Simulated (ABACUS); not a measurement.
# PIr2 (Fm-3m) in ABACUS: convergence with scf thr

Aim: find how far scf thr must go before the results for PIr2 settle, at PBE. This setting moves, with any that are tied to it; all else stays.

Program: ABACUS 3.10.1. These are calculated values, not measurements. Logs are shortened: lines on timing, memory, paths and dates and some standing lists are left out, and cuts for length are marked.

## (1) Starting point

Symmetry: Fm-3m, No. 225, cubic system. The conventional cell has a = 5.535 Å, b = 5.535 Å, c = 5.535 Å, α = 90.00°, β = 90.00°, γ = 90.00°. Ir (site symmetry -43m) is surrounded by 4 P at 2.40 Å. Around P (site symmetry m-3m) lie 8 Ir at 2.40 Å.

## (2) With scf thr 0.01

Contents of INPUT:

```
INPUT_PARAMETERS
suffix              PIr2
calculation         scf
basis_type          pw
pseudo_dir          ./
symmetry            1
dft_functional      pbe
ecutwfc             68
pseudo_rcut         10
nspin               1
nbands              24
ks_solver           dav
smearing_method     gauss
smearing_sigma      0.00734986
scf_thr             0.01
scf_nmax            100
mixing_type         broyden
mixing_beta         0.7
cal_force           1
cal_stress          1
kpar                4
```

Contents of STRU:

```
ATOMIC_SPECIES
Ir 192.2170 77_Ir_17_2.5_2.6_pbe_n_v1.0.upf
P 30.9738 15_P_5_1.8_1.9_pbe_n_v1.0.upf

LATTICE_CONSTANT
1.8897261246

LATTICE_VECTORS
0.0000000000 2.7675000000 2.7675000000
2.7675000000 0.0000000000 2.7675000000
2.7675000000 2.7675000000 0.0000000000

ATOMIC_POSITIONS
Direct

Ir
0.0
2
0.7500000000 0.7500000000 0.7500000000 1 1 1
0.2500000000 0.2500000000 0.2500000000 1 1 1

P
0.0
1
0.0000000000 0.0000000000 0.0000000000 1 1 1
```

Contents of KPT:

```
K_POINTS
0
Gamma
6 6 6 0 0 0
```

Potentials or basis: SPMS ONCV 1.0 PBE, plane waves.

Run with:

```
> OMP_NUM_THREADS=1 mpirun -np 4 abacus > log
```

running log:

```text
ABACUS v3.10.1

               Atomic-orbital Based Ab-initio Computation at UStc

 ------------------------------------------------------------------------------------

 READING GENERAL INFORMATION
                           global_out_dir = OUT.PIr2/
                           global_in_card = INPUT
                               pseudo_dir = ./
[... 8 lines left out ...]

 READING ATOM TYPE 1
                               atom label = Ir
                      L=0, number of zeta = 1
                      L=1, number of zeta = 1
                      L=2, number of zeta = 1
             number of atom for this type = 2

 READING ATOM TYPE 2
                               atom label = P
                      L=0, number of zeta = 1
                      L=1, number of zeta = 1
                      L=2, number of zeta = 1
             number of atom for this type = 1

                        TOTAL ATOM NUMBER = 3
DIRECT COORDINATES
    atom                   x                   y                   z     mag                  vx                  vy                  vz
taud_Ir1            0.7500000000        0.7500000000        0.7500000000  0.0000        0.0000000000        0.0000000000        0.0000000000
taud_Ir2            0.2500000000        0.2500000000        0.2500000000  0.0000        0.0000000000        0.0000000000        0.0000000000
taud_P1            0.0000000000        0.0000000000        0.0000000000  0.0000        0.0000000000        0.0000000000        0.0000000000

                          Volume (Bohr^3) = 286.081
                             Volume (A^3) = 42.3928

 Lattice vectors: (Cartesian coordinate: in unit of a_0)
                   +0             +2.7675             +2.7675
              +2.7675                  +0             +2.7675
              +2.7675             +2.7675                  +0
 Reciprocal vectors: (Cartesian coordinate: in unit of 2 pi/a_0)
            -0.180668           +0.180668           +0.180668
            +0.180668           -0.180668           +0.180668
            +0.180668           +0.180668           -0.180668
 The esolver type has been set to : ksdft_pw

                PAO radial cut off (Bohr) = 10

 Read in pseudopotential file is 77_Ir_17_2.5_2.6_pbe_n_v1.0.upf
                     pseudopotential type = NC
          exchange-correlation functional = PBE
                 nonlocal core correction = 1
                        valence electrons = 17
                                     lmax = 3
                           number of zeta = 4
                     number of projectors = 8
                           L of projector = 0
                           L of projector = 0
                           L of projector = 1
                           L of projector = 1
                           L of projector = 2
                           L of projector = 2
                           L of projector = 3
                           L of projector = 3
                PAO radial cut off (Bohr) = 10

 Read in pseudopotential file is 15_P_5_1.8_1.9_pbe_n_v1.0.upf
                     pseudopotential type = NC
          exchange-correlation functional = PBE
                 nonlocal core correction = 1
                        valence electrons = 5
[... 148 lines left out ...]
 projector 4 L=1
 projector 5 L=2
 projector 6 L=2
 projector 7 L=3
 projector 8 L=3
 P non-local projectors:
 projector 1 L=0
 projector 2 L=0
 projector 3 L=1
 projector 4 L=1
 projector 5 L=2
 projector 6 L=2
      TOTAL NUMBER OF NONLOCAL PROJECTORS = 82

 Init Non-Local PseudoPotential table :
 Init Non-Local-Pseudopotential done.

                                     npwx = 2733

 Make real space PAO into reciprocal space.
       max mesh points in Pseudopotential = 1001
     dq(describe PAO in reciprocal space) = 0.01
                                    max q = 994

 number of pseudo atomic orbitals for Ir is 4
WARNING: norm of atomic wavefunction # 4 of atomic type Ir is 0.999964, renormalized

 number of pseudo atomic orbitals for P is 2
WARNING: norm of atomic wavefunction # 2 of atomic type P is 0.999977, renormalized

 -------------------------------------------
 SELF-CONSISTENT
 -------------------------------------------
                                 init_chg = atomic

 PW ALGORITHM --------------- ION=   1  ELEC=   1--------------------------------
 Notice: Threshold on eigenvalues was too large.
 hsover_error=0.39 > DRHO=0.0340351
 Origin diag ethr = 0.01
 New diag ethr = 8.72694e-05

 Density error is 0.0335733957778
                          Error Threshold = 8.72693645707e-05
----------------------------------------------------------
     Energy           Rydberg                 eV
----------------------------------------------------------
 E_KohnSham     -464.4019997237      -6318.5133588369
 E_Harris       -464.0327750490      -6313.4897994186
 E_Fermi        1.5533857334         21.1348971668
----------------------------------------------------------

 PW ALGORITHM --------------- ION=   1  ELEC=   2--------------------------------

 Density error is 0.00281631209671
                          Error Threshold = 8.60856301994e-05
----------------------------------------------------------
     Energy           Rydberg                 eV
----------------------------------------------------------
 E_KohnSham     -464.4022082966      -6318.5161966169
 E_KS(sigma->0) -464.4018471817      -6318.5112833957
 E_Harris       -464.4369915081      -6318.9894464879
 E_band         -18.1396455742       -246.8025395090
 E_one_elec     -105.2208703428      -1431.6033851813
 E_Hartree      76.5075456610        1040.9385609849
 E_xc           -85.0835768423       -1157.6214512763
 E_Ewald        -350.6045845426      -4770.2200947018
 E_entropy(-TS) -0.0007222299        -0.0098264424
 E_descf        0.0000000000         0.0000000000
 E_exx          0.0000000000         0.0000000000
 E_Fermi        1.5583815959         21.2028693621
----------------------------------------------------------

 charge density convergence is achieved
 final etot is -6318.5161966 eV
 EFERMI = 21.202869362 eV

 STATE ENERGY(eV) AND OCCUPATIONS    NSPIN == 1
 1/4 kpoint (Cartesian) = 0.0000 0.0000 0.0000 (2733 pws)
       1       -71.2430     0.00925926
       2       -71.1914     0.00925926
       3       -28.2308     0.00925926
       4       -28.2308     0.00925926
       5       -28.2308     0.00925926
       6       -27.9493     0.00925926
[... 94 lines left out ...]
      23        25.4711        0.00000
      24        29.3445        0.00000

------------------------------------------------------------------------------------------
 TOTAL-FORCE (eV/Angstrom)
------------------------------------------------------------------------------------------
                       Ir1         0.0000000000         0.0000000000         0.0000000000
                       Ir2         0.0000000000         0.0000000000         0.0000000000
                        P1         0.0000000000         0.0000000000         0.0000000000
------------------------------------------------------------------------------------------

----------------------------------------------------------------
 TOTAL-STRESS (KBAR)
----------------------------------------------------------------
        24.7858696510        -0.0000000000         0.0000000000
        -0.0000000000        24.7858696510         0.0000000000
        -0.0000000000         0.0000000000        24.7858696510
----------------------------------------------------------------
 TOTAL-PRESSURE: 24.785870 KBAR

 --------------------------------------------
 !FINAL_ETOT_IS -6318.5161966168843719 eV
 --------------------------------------------
```

Wall time 2.1 s (4 MPI ranks of Intel Xeon 6975P-C (Granite Rapids), shared host); peak memory 0.36 GiB.

Results:

| Item | Value |
| --- | --- |
| Free energy | -6318.5162 eV |
| Pressure | 2.5 GPa |
| Band gap on the k mesh | none (metal or under the smearing width) |

## (3) With scf thr 0.001

Edit INPUT of step 2 so:

```diff
@@ -14,3 +14,3 @@
 smearing_sigma      0.00734986
-scf_thr             0.01
+scf_thr             0.001
 scf_nmax            100
```

STRU is that of step 2.

KPT is that of step 2.

Potentials or basis: SPMS ONCV 1.0 PBE, plane waves.

Run with:

```
> OMP_NUM_THREADS=1 mpirun -np 4 abacus > log
```

Wall time 2.4 s (4 MPI ranks of Intel Xeon 6975P-C (Granite Rapids), shared host); peak memory 0.36 GiB.

What came out:

* Free energy: -6318.5186 eV
* Pressure: 11.6 GPa
* Band gap on the k mesh: none (metal or under the smearing width)

## (4) With scf thr 0.0001

Edit INPUT of step 3 so:

```diff
@@ -14,3 +14,3 @@
 smearing_sigma      0.00734986
-scf_thr             0.001
+scf_thr             0.0001
 scf_nmax            100
```

STRU is that of step 3.

KPT is that of step 3.

Run with:

```
> OMP_NUM_THREADS=1 mpirun -np 4 abacus > log
```

It took 2.8 s on 4 MPI ranks of Intel Xeon 6975P-C (Granite Rapids), shared host; peak memory 0.36 GiB.

Results:

| Item | Value |
| --- | --- |
| Free energy | -6318.5197 eV |
| Pressure | 7.1 GPa |
| Band gap on the k mesh | none (metal or under the smearing width) |

## (5) With scf thr 1e-05

Edit INPUT of step 4 so:

```diff
@@ -14,3 +14,3 @@
 smearing_sigma      0.00734986
-scf_thr             0.0001
+scf_thr             1e-05
 scf_nmax            100
```

STRU is that of step 4.

KPT is that of step 4.

Run with:

```
> OMP_NUM_THREADS=1 mpirun -np 4 abacus > log
```

It took 3.4 s on 4 MPI ranks of Intel Xeon 6975P-C (Granite Rapids), shared host; peak memory 0.36 GiB.

What came out:

```yaml
Free_energy: -6318.5198 eV
Pressure: 7.8 GPa
Band_gap_on_the_k_mesh: none (metal or under the smearing width)
```

## (6) With scf thr 1e-06

Edit INPUT of step 5 so:

```diff
@@ -14,3 +14,3 @@
 smearing_sigma      0.00734986
-scf_thr             1e-05
+scf_thr             1e-06
 scf_nmax            100
```

STRU is that of step 5.

KPT is that of step 5.

Potentials or basis: SPMS ONCV 1.0 PBE, plane waves.

Run with:

```
> OMP_NUM_THREADS=1 mpirun -np 4 abacus > log
```

Wall time 3 s (4 MPI ranks of Intel Xeon 6975P-C (Granite Rapids), shared host); peak memory 0.36 GiB.

It converged, with:

- Free energy: -6318.5198 eV
- Pressure: 7.8 GPa
- Band gap on the k mesh: none (metal or under the smearing width)

## (7) With scf thr 1e-07

Edit INPUT of step 6 so:

```diff
@@ -14,3 +14,3 @@
 smearing_sigma      0.00734986
-scf_thr             1e-06
+scf_thr             1e-07
 scf_nmax            100
```

STRU is that of step 6.

KPT is that of step 6.

Run with:

```
> OMP_NUM_THREADS=1 mpirun -np 4 abacus > log
```

Run time: 4.2 s. Hardware: 4 MPI ranks of Intel Xeon 6975P-C (Granite Rapids), shared host; peak memory 0.36 GiB.

Results (log left out):

| Item | Value |
| --- | --- |
| Free energy | -6318.5198 eV |
| Pressure | 7.7 GPa |
| Band gap on the k mesh | none (metal or under the smearing width) |

## (8) With scf thr 1e-08

Edit INPUT of step 7 so:

```diff
@@ -14,3 +14,3 @@
 smearing_sigma      0.00734986
-scf_thr             1e-07
+scf_thr             1e-08
 scf_nmax            100
```

STRU is that of step 7.

KPT is that of step 7.

Run with:

```
> OMP_NUM_THREADS=1 mpirun -np 4 abacus > log
```

Run time: 4.2 s. Hardware: 4 MPI ranks of Intel Xeon 6975P-C (Granite Rapids), shared host; peak memory 0.36 GiB.

Results (log left out):

* Free energy: -6318.5198 eV
* Pressure: 7.8 GPa
* Band gap on the k mesh: none (metal or under the smearing width)

## (9) With scf thr 1e-10

Edit INPUT of step 8 so:

```diff
@@ -14,3 +14,3 @@
 smearing_sigma      0.00734986
-scf_thr             1e-08
+scf_thr             1e-10
 scf_nmax            100
```

STRU is that of step 8.

KPT is that of step 8.

Potentials or basis: SPMS ONCV 1.0 PBE, plane waves.

Run with:

```
> OMP_NUM_THREADS=1 mpirun -np 4 abacus > log
```

Wall time 5.1 s (4 MPI ranks of Intel Xeon 6975P-C (Granite Rapids), shared host); peak memory 0.36 GiB.

The run converged. Its results:

```yaml
Free_energy: -6318.5198 eV
Pressure: 7.8 GPa
Band_gap_on_the_k_mesh: none (metal or under the smearing width)
```

## (10) The series at a glance

| scf thr | energy less the tightest run, at zero smearing (meV/atom) | pressure (GPa) | SCF cycles | CPU time (s) |
| --- | --- | --- | --- | --- |
| 0.01 | 1.25 | 2.48 | 2 | 7.8 |
| 0.001 | 0.34 | 11.63 | 3 | 9.3 |
| 0.0001 | 0.05 | 7.12 | 4 | 11 |
| 1e-05 | 0.00 | 7.84 | 5 | 13 |
| 1e-06 | 0.00 | 7.84 | 5 | 11 |
| 1e-07 | 0.00 | 7.75 | 6 | 16 |
| 1e-08 | 0.00 | 7.77 | 7 | 16 |
| 1e-10 | 0.00 | 7.77 | 9 | 20 |

Against the tightest run, the energy stays within 1 meV/atom from 0.001 on; the pressure stays within 0.1 GPa from 1e-05 on. The tightest run that finished is the yardstick and may itself not be fully converged.
